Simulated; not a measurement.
input.yaml

```yaml
crystal:
  lattice:
    - [-2.5311630391, 2.1539981487, 8.4096426334]
    - [2.0484109624, -2.4243393117, 8.3513485546]
    - [2.5909586321, 2.4841349047, -8.4838350974]
  atoms:
    - { symbol: K, position: [0.2442346656, 0.7618583423, 0.5071531793] }
    - { symbol: K, position: [0.5057653344, 0.4881416577, -0.0071531793] }
basis:
  ecutwfc: 420
kpoints:
  mp_grid: { grid: [8, 8, 12] }
hamiltonian:
  xc: pbe
scf:
  occupations: { method: gaussian, width: 0.1 }
output:
  forces: true
  stress: true
  eigenvalues: true
```

Command:
```bash
dft run input.yaml --threads 1 --pin off --max-ram 1331MiB --backend cpu --events-out ev --progress --plain --runs-dir out
```

Computed with an electronic-structure code, DFT PBE, scalar-relativistic, plane waves, PAW.

Part of what the program printed, abridged:

```
Pseudopotentials: kind: paw
Pseudopotential: K, paw, valence charge 9, recommended cutoff 420 eV (normal)
Functional definition: PBE
Crystal: 2 atoms, lattice volume = 180.109 Å³
Basis set: ecut = 420 eV, 3525 PW (Γ), FFT grids on a1+a3, a2+a3, −a1−a2−a3, exchange–correlation on 64×64×120 points (8 copies of the dense FFT grid, shifted against one another)
Bands: 13, of which v1, the nominal top of the filled ones, is band 9 counted from 1 (8 counted from 0)
Symmetry: 2 space group operations
Space group: P-1 (ITA 2), of the structure as read, at distance tolerance 5.6e-5 Å
k-points: 388 of 768
Initial density: superposition of atomic densities (neutral atoms: chi_scale 0, normalization atom), corrected by the library's trained network
Initial wavefunctions: pseudopotential atomic-orbital guess
Functional: x = pbe(κ = 0.804, μ = 0.21951497), c = pbe(β = 0.06672455)
SCF iter   1: F=—  HF=-3075.412680 eV  |F-HF|=—  |Δ(HF+E_count)|=         —  Δρ=5.33e-4  dr2=1.17e-3  ethr=1.77e-3  ⟨swp⟩=6.3  Hψ=33966  notcnv=0
SCF iter   2: F=—  HF=-3075.412732 eV  |F-HF|=—  |Δ(HF+E_count)|=   5.20e-5  Δρ=3.72e-4  dr2=7.41e-4  ethr=6.50e-6  ⟨swp⟩=1.8  Hψ=9445  notcnv=0  defer=1
SCF iter   3: F=—  HF=-3075.413245 eV  |F-HF|=—  |Δ(HF+E_count)|=   5.13e-4  Δρ=2.01e-4  dr2=2.07e-4  ethr=4.12e-6  ⟨swp⟩=1.8  Hψ=5480  notcnv=0  defer=1
SCF iter   4: F=—  HF=-3075.413263 eV  |F-HF|=—  |Δ(HF+E_count)|=   1.74e-5  Δρ=1.09e-4  dr2=3.71e-5  ethr=1.15e-6  ⟨swp⟩=1.8  Hψ=5415  notcnv=0  defer=1
SCF iter   5: F=—  HF=-3075.413292 eV  |F-HF|=—  |Δ(HF+E_count)|=   2.96e-5  Δρ=3.62e-5  dr2=1.68e-6  ethr=2.06e-7  ⟨swp⟩=2.0  Hψ=7734  notcnv=0  defer=1
SCF iter   6: F=—  HF=-3075.413293 eV  |F-HF|=—  |Δ(HF+E_count)|=   5.12e-7  Δρ=5.82e-6  dr2=1.19e-7  ethr=9.31e-9  ⟨swp⟩=2.8  Hψ=8619  notcnv=0  defer=1
SCF iter   7: F=-3075.413293 eV  HF=-3075.413293 eV  |F-HF|=2.28e-9  |Δ(HF+E_count)|=   2.28e-8  Δρ=2.50e-6  dr2=1.53e-8  ethr=5.56e-10  ⟨swp⟩=5.6  Hψ=22057  notcnv=0
SCF 1 converged in 7 iterations: F = -3075.413293 eV  dr2 = 1.53e-8
SCF converged after 7 iterations
Free energy (F): -3075.413293 eV
Harris-Foulkes:  -3075.413293 eV  (|F-HF|=2.28e-9)
Internal energy: -3075.405291 eV  (E = F + TS)
E sigma→0 (E₀):  -3075.409292 eV
Entropy (-TS):   -0.008002 eV (-4.001 meV/atom)
Fermi energy:    1.028599 eV
--- Per-component energies (eV) ---
  E_band       = -301.927920
  E_kinetic    = 503.621500
  E_local      = -1613.362510  (includes V_loc(G=0)·N_el)
  E_nonlocal   = 25.782826
  E_hartree    = 582.582350
  E_xc         = -267.013870
  E_vxc        = -325.414419  (∫ρ·V_xc dr)
  E_paw        = -1563.641951  (= ΣΔE_a)
  E_vpaw       = -57.723883  (= ΣTr[D̂ρ^β])
  E_aug_tail   = -0.000007  (compensation charges beyond the density's cutoff)
  E_ewald      = -743.373629
  E_smearing   = -0.008002  (= −TS)
--- Forces (eV/Å), atoms counted from 1 ---
  atom   1  K     -0.01878941     0.01075425     0.00172946
  atom   2  K      0.01878941    -0.01075425    -0.00172946
--- Stress (GPa, compression-positive) ---
       -0.356420       0.028733       0.037976
        0.028733      -0.344690       0.017747
        0.037976       0.017747      -0.352442
  P = ⅓ Tr σ = -0.3512 GPa (-3.512 kbar)
--- Band table (eV; the first three rows and the last of 388) ---
  k-point 0: bands = ["-31.3041", "-31.3021", "-14.8017", "-14.7627", "-14.7622", "-14.7608", "-14.7604", "-14.7571", "-0.8581", "1.2680", "1.4450", "4.0957", "4.1166"]
  k-point 1: bands = ["-31.3038", "-31.3019", "-14.8005", "-14.7655", "-14.7648", "-14.7633", "-14.7626", "-14.7568", "-0.7517", "1.3623", "1.5291", "4.0015", "4.0431"]
  k-point 2: bands = ["-31.3032", "-31.3015", "-14.7975", "-14.7722", "-14.7713", "-14.7703", "-14.7682", "-14.7569", "-0.4369", "1.6055", "1.8123", "3.8019", "3.8655"]
  k-point 387: bands = ["-31.3031", "-31.3031", "-14.7800", "-14.7797", "-14.7648", "-14.7640", "-14.7584", "-14.7581", "-0.2706", "-0.2588", "3.3660", "3.3883", "4.1774"]
```

The run converged.

The PBE single point behind this (2 atoms in its input) took 21 s of wall time on one thread (processor not recorded). The program was a development build.
